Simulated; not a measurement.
**A relaxed cell of MgSe against its rivals**

Atoms and cell were relaxed at zero pressure (2.5 % in volume from the start). The relaxed cell:

```
Mg Se
1.0
     0.00000    2.75436    2.75436
     2.75436    0.00000    2.75436
     2.75436    2.75436    0.00000
Mg Se
1 1
Cartesian
  0.0000 0.0000 0.0000
  2.7544 2.7544 2.7544
```

Space group Fm-3m (No. 225); conventional cell a = 5.509 Å, b = 5.509 Å, c = 5.509 Å, α = 90.00°, β = 90.00°, γ = 90.00°.

Computed with plane-wave PAW DFT: PBE, 420 eV cutoff, 8×8×8 Γ-centred mesh, fermi-dirac occupations of width 0.100 eV. Spin: none; no U, no spin-orbit coupling.

**Question.** Where does it lie against the elements?

**Answer.** -1.240 eV an atom at 0 K against the elements' lowest computed crystals and the free molecules of gases, with no empirical correction.

**Question.** Is it stable against splitting into other phases?

**Answer.** Among the phases that we computed and relaxed alike, the lowest mixture with other formulas is 25 % Mg + 75 % MgSe₂ (shares of atoms). The cell lies 615 meV an atom below it, so this formula doesn't split. No lower structure of the same formula is in the table beyond the error of 20 meV, so it is stable at this level.

The start was: a database entry at a slightly scaled volume.

Caveats: differences under 20 meV an atom lie within the error of meshes and cutoff; the relaxation keeps the start's symmetry, so a distorted cell may lie lower.

Cost: the run behind this (2 atoms in its input) took 7.6 s on 2 threads of Intel Xeon Platinum 8375C (Ice Lake), with a peak memory of 0.36 GiB. The command was `dft run input.yaml --threads 2 --pin off --max-ram 2560MiB --backend cpu --events-out ev --progress --plain --runs-dir out`. The host was shared with other jobs. The program was a development build.
